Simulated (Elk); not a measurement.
**Density of states of LiCrS₂**

```
CELL_PARAMETERS angstrom
3.45600 0.00000 0.00000
-1.72800 2.99298 0.00000
0.00000 0.00000 6.02000
ATOMIC_POSITIONS crystal
Li 0.00000 0.00000 0.50000
Cr 0.00000 0.00000 0.00000
S 0.33333 0.66667 0.22470
S 0.66667 0.33333 0.77530
```

The geometry is COD entry 4344371, unchecked; take it as a test cell.

Runs of this kind can end on a higher state of the open shell or of the magnetic order, so this needn't be the ground state of the method.

Theory: Elk 11.2.3 with local patches, DFT, PBE, all-electron APW+lo, Dirac cores, scalar-relativistic bands.

Sampling and basis: a Γ-centred 10×10×5 k mesh, Fermi–Dirac smearing of 0.0272 eV, R·Kmax = 8 on the mean sphere radius, lmax = 10, spin-polarised from start moments Cr2 up, ending with a cell moment of 3.00 μB; Elk's stock basis has no local orbital for empty d or f shells, so empty levels can lie too high; no run of a second program bears this one out, and levels, gaps and moments can depend on Elk's basis and start.

(1) Which of the resolved shells contributes most in the top eV of the valence band?

(2) Where is the centre of the filled Cr d states between -15 eV and the top of the filled states?

(3) Tabulate the density of states.

Answers

(1) Cr d, with 63 % of all states there; S p follows with 17 %.

(2) -1.98 eV from the valence-band top.

(3) States per eV and cell, averaged over 0.4 eV, from -12.9 to 7.0 eV, with energies (bin centres) from the valence-band top; empty bins are left out. The partial columns, the largest 3 alone, are parts inside the muffin-tin spheres by angular momentum, or the part between the spheres (interstitial), summed over atoms of an element and both spins.
```json
{"E (eV)": "-12.8", "spin-up": "0.82", "spin-down": "0.83", "interstitial": "0.53", "Cr d": "0.01", "S p": "0.01"}
{"E (eV)": "-12.4", "spin-up": "2.08", "spin-down": "2.10", "interstitial": "1.24", "Cr d": "0.06", "S p": "0.01"}
{"E (eV)": "-12.0", "spin-up": "1.36", "spin-down": "1.39", "interstitial": "0.78", "Cr d": "0.05", "S p": "0.00"}
{"E (eV)": "-6.2", "spin-up": "0.01", "spin-down": "0.00", "interstitial": "0.00", "Cr d": "0.00", "S p": "0.00"}
{"E (eV)": "-5.9", "spin-up": "0.26", "spin-down": "0.01", "interstitial": "0.14", "Cr d": "0.02", "S p": "0.09"}
{"E (eV)": "-5.5", "spin-up": "0.82", "spin-down": "0.30", "interstitial": "0.58", "Cr d": "0.08", "S p": "0.37"}
{"E (eV)": "-5.1", "spin-up": "1.35", "spin-down": "0.90", "interstitial": "1.15", "Cr d": "0.16", "S p": "0.78"}
{"E (eV)": "-4.7", "spin-up": "1.60", "spin-down": "1.67", "interstitial": "1.65", "Cr d": "0.22", "S p": "1.18"}
{"E (eV)": "-4.3", "spin-up": "1.04", "spin-down": "1.38", "interstitial": "1.16", "Cr d": "0.21", "S p": "0.89"}
{"E (eV)": "-3.9", "spin-up": "1.34", "spin-down": "0.82", "interstitial": "0.95", "Cr d": "0.33", "S p": "0.77"}
{"E (eV)": "-3.5", "spin-up": "2.08", "spin-down": "1.26", "interstitial": "1.35", "Cr d": "0.65", "S p": "1.21"}
{"E (eV)": "-3.2", "spin-up": "2.13", "spin-down": "1.63", "interstitial": "1.43", "Cr d": "0.79", "S p": "1.42"}
{"E (eV)": "-2.8", "spin-up": "1.43", "spin-down": "2.22", "interstitial": "1.37", "Cr d": "0.67", "S p": "1.48"}
{"E (eV)": "-2.4", "spin-up": "1.49", "spin-down": "2.00", "interstitial": "1.32", "Cr d": "0.55", "S p": "1.48"}
{"E (eV)": "-2.0", "spin-up": "1.17", "spin-down": "1.49", "interstitial": "1.00", "Cr d": "0.39", "S p": "1.16"}
{"E (eV)": "-1.6", "spin-up": "0.83", "spin-down": "0.95", "interstitial": "0.60", "Cr d": "0.41", "S p": "0.70"}
{"E (eV)": "-1.2", "spin-up": "1.67", "spin-down": "0.58", "interstitial": "0.55", "Cr d": "1.11", "S p": "0.52"}
{"E (eV)": "-0.8", "spin-up": "1.82", "spin-down": "0.30", "interstitial": "0.38", "Cr d": "1.34", "S p": "0.35"}
{"E (eV)": "-0.5", "spin-up": "2.97", "spin-down": "0.07", "interstitial": "0.47", "Cr d": "2.03", "S p": "0.48"}
{"E (eV)": "-0.1", "spin-up": "1.31", "spin-down": "0.00", "interstitial": "0.23", "Cr d": "0.74", "S p": "0.30"}
{"E (eV)": "0.3", "spin-up": "0.03", "spin-down": "0.00", "interstitial": "0.00", "Cr d": "0.01", "S p": "0.01"}
{"E (eV)": "0.7", "spin-up": "0.01", "spin-down": "0.18", "interstitial": "0.06", "Cr d": "0.11", "S p": "0.01"}
{"E (eV)": "1.1", "spin-up": "0.53", "spin-down": "0.90", "interstitial": "0.36", "Cr d": "0.88", "S p": "0.11"}
{"E (eV)": "1.5", "spin-up": "1.55", "spin-down": "1.36", "interstitial": "0.66", "Cr d": "1.80", "S p": "0.31"}
{"E (eV)": "1.9", "spin-up": "2.07", "spin-down": "1.39", "interstitial": "0.67", "Cr d": "2.13", "S p": "0.52"}
{"E (eV)": "2.2", "spin-up": "1.03", "spin-down": "2.79", "interstitial": "0.64", "Cr d": "2.69", "S p": "0.37"}
{"E (eV)": "2.6", "spin-up": "0.01", "spin-down": "2.52", "interstitial": "0.41", "Cr d": "1.85", "S p": "0.18"}
{"E (eV)": "3.0", "spin-up": "0.00", "spin-down": "2.35", "interstitial": "0.40", "Cr d": "1.56", "S p": "0.28"}
{"E (eV)": "3.4", "spin-up": "0.00", "spin-down": "1.34", "interstitial": "0.20", "Cr d": "0.89", "S p": "0.18"}
{"E (eV)": "3.8", "spin-up": "0.00", "spin-down": "0.14", "interstitial": "0.02", "Cr d": "0.10", "S p": "0.02"}
{"E (eV)": "4.2", "spin-up": "0.01", "spin-down": "0.00", "interstitial": "0.01", "Cr d": "0.00", "S p": "0.00"}
{"E (eV)": "4.6", "spin-up": "0.14", "spin-down": "0.01", "interstitial": "0.10", "Cr d": "0.00", "S p": "0.01"}
{"E (eV)": "4.9", "spin-up": "0.35", "spin-down": "0.13", "interstitial": "0.31", "Cr d": "0.01", "S p": "0.02"}
{"E (eV)": "5.3", "spin-up": "0.63", "spin-down": "0.33", "interstitial": "0.62", "Cr d": "0.03", "S p": "0.04"}
{"E (eV)": "5.7", "spin-up": "1.03", "spin-down": "0.62", "interstitial": "1.06", "Cr d": "0.06", "S p": "0.09"}
{"E (eV)": "6.1", "spin-up": "1.19", "spin-down": "1.11", "interstitial": "1.46", "Cr d": "0.09", "S p": "0.14"}
{"E (eV)": "6.5", "spin-up": "1.08", "spin-down": "1.23", "interstitial": "1.46", "Cr d": "0.10", "S p": "0.16"}
{"E (eV)": "6.9", "spin-up": "1.21", "spin-down": "1.06", "interstitial": "1.44", "Cr d": "0.11", "S p": "0.18"}
```

Cost: the Elk run behind this (4 atoms in its input) needed 14 min on one thread (processor not recorded).
